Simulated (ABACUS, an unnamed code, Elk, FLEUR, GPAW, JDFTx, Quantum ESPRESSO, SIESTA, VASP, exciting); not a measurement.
**SiC: 12 runs at one level of theory**

```xyz
2
Lattice="0.0000 2.1790 2.1790 2.1790 0.0000 2.1790 2.1790 2.1790 0.0000" Properties=species:S:1:pos:R:3 pbc="T T T"
Si    0.0000    0.0000    0.0000
C     3.2685    3.2685    3.2685
```

Alike in all runs: task equation of state; functional PBE; k mesh 10 × 10 × 10; occupations fermi-dirac, width 0.05 eV; no spin polarisation; no spin-orbit coupling.

```csv
program and potentials,plane-wave cutoff (eV),notes,equilibrium volume (Å³/atom),bulk modulus (GPa)
"SIESTA, files PseudoDojo sr-pbe-0.4.1-standard, DZP (energy shift 0.003 Ry)",-,atomic basis,10.64,212.2
"unnamed code, unnamed-code PAW (earlier soft set)",420,-,10.50,212.9
"ABACUS, PseudoDojo NC SR 0.4.1 PBE standard, plane waves",1116,-,10.50,211.6
"FLEUR, all-electron, FLAPW",-,-,10.50,212.2
"GPAW, GPAW PAW data sets (gpaw-data 1.2.1)",800,-,10.57,211.9
"unnamed code, all-electron LAPW, scalar-relativistic",-,-,10.50,212.2
"JDFTx, PseudoDojo-SR-PBE-0.5-standard",1116,-,10.50,211.6
"exciting, all-electron LAPW+lo, shipped species files, valence relativity iora*",-,-,10.51,212.3
"SIESTA, files PseudoDojo sr-pbe-0.4.1-standard, DZP (energy shift 0.002 Ry)",-,atomic basis,10.65,213.6
"Quantum ESPRESSO, SSSP 1.3 efficiency PBE",748,-,10.51,212.9
"VASP, PBE PAW files C, Si, 520 eV",520,-,10.50,212.2
"Elk, all-electron APW+lo, large basis",-,-,10.51,212.2
```

The equilibrium volume spans 10.50 (unnamed code, unnamed-code PAW (earlier soft set)) to 10.65 Å³/atom (SIESTA, files PseudoDojo sr-pbe-0.4.1-standard, DZP (energy shift 0.002 Ry)), with all-electron results at 10.50 to 10.51. The bulk modulus spans 211.6 (ABACUS, PseudoDojo NC SR 0.4.1 PBE standard, plane waves) to 213.6 GPa (SIESTA, files PseudoDojo sr-pbe-0.4.1-standard, DZP (energy shift 0.002 Ry)), with all-electron results at 212.2 to 212.3. Rows in atomic bases carry the error of their basis and grid, which can be large.

The functional is the same throughout but for its coding, so the spread measures potentials, basis and numerics; runs on potential files found faulty are left out.

Wall time of the runs with 2 atoms in the input, where recorded: PBE equation of state in the unnamed code (2 runs), 7.2 to 80 s each on one thread. The hosts were shared with other jobs. The unnamed code was a development build. Quantum ESPRESSO was version 7.5.
